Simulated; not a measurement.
## ScPt: enthalpy against pressure

ScPt, Pm-3m, a = 3.303 Å. The structure is a COD entry; whether it is the stable form wasn't checked. The program: PBE, PAW, 420 eV, Γ-centred 14×14×14 mesh on 2 atoms, Gaussian smearing 0.10 eV; no spin polarisation. Cell and atoms are relaxed at each pressure, and no other structure is tried, so the rows at high pressure may lie past a change of phase. y is the enthalpy over the state at zero pressure; there V0 = 18.024 Å³/atom. The pressures are the targets, met within 0.05 GPa.

```
P (GPa) y (eV/atom)
   -1.0      -0.1129
    0.0       0.0000
    1.0       0.1121
    4.0       0.4438
   12.0            ?
   25.0       2.6145
   50.0       4.9599
   90.0       8.3702
```

Task: Fit y = c1 P + c2 P² + c3 P³ to the other rows, say what c1 and c2 mean, and predict the missing value.

Result: Least squares on the rows shown. y = 0.11131 P − 0.00029140 P² + 9.7715×10⁻⁷ P³. Since dH/dP = V, c1 is V0: 0.11131 eV/GPa × 160.2 = 17.832 Å³ against 18.024; c2 = −V0/(2B0) gives B0 = 191 GPa, where a Birch–Murnaghan fit to the volumes of the same runs (not shown) gives 138 GPa: a cubic over this range folds the higher terms into c2. At P = 12.0 the fit asked for gives 1.2954 eV/atom. The run gave 1.2987 eV/atom, so the fit is 0.0033 eV/atom too low, 0.039 % of the span of the series, against an rms of 0.0016 eV/atom on the fitted rows. With a term in P⁴ added, a fit to the same known rows predicts 1.2994 eV/atom, so most of the miss is curvature that the known rows already hold.

Spin–orbit coupling is left out, which can shift energies with elements as heavy as these.

Timing: 8 of the runs behind this (inputs of 2 atoms) took 6 to 32 s of wall time each (median 11 s), on one thread of Intel Xeon Platinum 8375C (Ice Lake), where recorded. For example: PBE cell relaxation, 32 s. Launch command of the longest: `dft run input.yaml --threads 1 --pin off --max-ram 2560MiB --backend cpu --events-out ev --progress --plain --runs-dir out`. Some hosts were shared with other jobs. The program was a development build.
